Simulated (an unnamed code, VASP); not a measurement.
Given: the input of a run of the unnamed code on Li.

input.yaml

```yaml
crystal:
  lattice:
    - [-1.75465, 1.75465, 1.75465]
    - [1.75465, -1.75465, 1.75465]
    - [1.75465, 1.75465, -1.75465]
  atoms:
    - { symbol: Li, position: [0.0, 0.0, 0.0] }
hamiltonian:
  xc: pbesol
  pseudopotentials: { kind: paw }
  dispersion: d3bj
kpoints:
  mp_grid: { grid: [11, 11, 11] }
scf:
  occupations: { method: fermi_dirac, width: 0.05 }
output:
  forces: true
  stress: true
relax:
  f_tol: 0.01
  max_steps: 40
  cell: { stress_tol: 0.05 }
```

Potentials or basis: unnamed-code PAW.

Launch:

```console
$ dft run input.yaml --threads 2 --pin off --max-ram 5632MiB --backend cpu --events-out ev --progress --plain --runs-dir out
```

**Question.** Set up the same calculation for VASP 6.6.1. Potentials there: VASP PAW PBE potentials, release 64 (Li_sv).

**Answer.** As run (the cutoff follows the program's own potentials):

File INCAR:

```
SYSTEM = Li
  PREC = Accurate
  ENCUT = 600
  EDIFF = 1E-6
  ISMEAR = -1
  SIGMA = 0.05
  LREAL = .False.
  LASPH = .True.
  NELM = 60
  ALGO = Normal
  ISIF = 3
  LWAVE = .False.
  LCHARG = .False.
  GGA = PS
  IVDW = 12
  IBRION = 2
  NSW = 60
  EDIFFG = -0.01
```

File KPOINTS:

```
regular mesh
0
Gamma
  11 11 11
  0 0 0
```

Contents of POSCAR:

```
Li
1.0
   -1.7546500000      1.7546500000      1.7546500000
    1.7546500000     -1.7546500000      1.7546500000
    1.7546500000      1.7546500000     -1.7546500000
Li
1
Direct
    0.0000000000      0.0000000000      0.0000000000
```

Potentials or basis: VASP PAW PBE potentials, release 64 (Li_sv).

Run with:

```sh
$ cat potpaw_PBE.64/Li_sv/POTCAR > POTCAR
$ mpirun -np 1 vasp_std > vasp.out
```

Both were run:

|  | VASP | unnamed code | unnamed code less VASP |
| --- | --- | --- | --- |
| relaxed volume (Å³/atom) | 18.16 | 18.46 | +0.299 |
| relaxed cell length with the largest relative difference (Å) | 2.868 | 2.884 | +0.0157 |
| energy change over the relaxation (meV/atom) | -25 | -21 | +3.5 |

Caveats: the cutoff is under 1.25 times the usual one of these potentials, so pressure, stress and relaxed cells hold a basis-set (Pulay) error (VASP); the volume moved by over 15 % (VASP); the PAW data sets were made with another functional, which shifts forces and pressure a little (VASP); the volume moved by -16 % from the deposited cell, more than functionals usually miss (VASP); pairwise dispersion overbinds metals, which lowers pressure and volume (VASP); the plane-wave basis is chosen anew once the cell has moved, so the energies of steps on either side of that aren't comparable (unnamed code); the volume moved by -15 % from the deposited cell, more than functionals usually miss (unnamed code).

Time and hardware:

- unnamed code: 2.2 s of wall time on 2 threads of an Intel Xeon at 2.7 GHz, started by `dft run input.yaml --threads 2 --pin off --max-ram 5632MiB --backend cpu --events-out ev --progress --plain --runs-dir out`.

Each time is that of a single run on a shared host, so it is rough. The unnamed code's time covers its whole relaxation, of 5 steps. The unnamed code was a development build. These times show the scale of the cost.
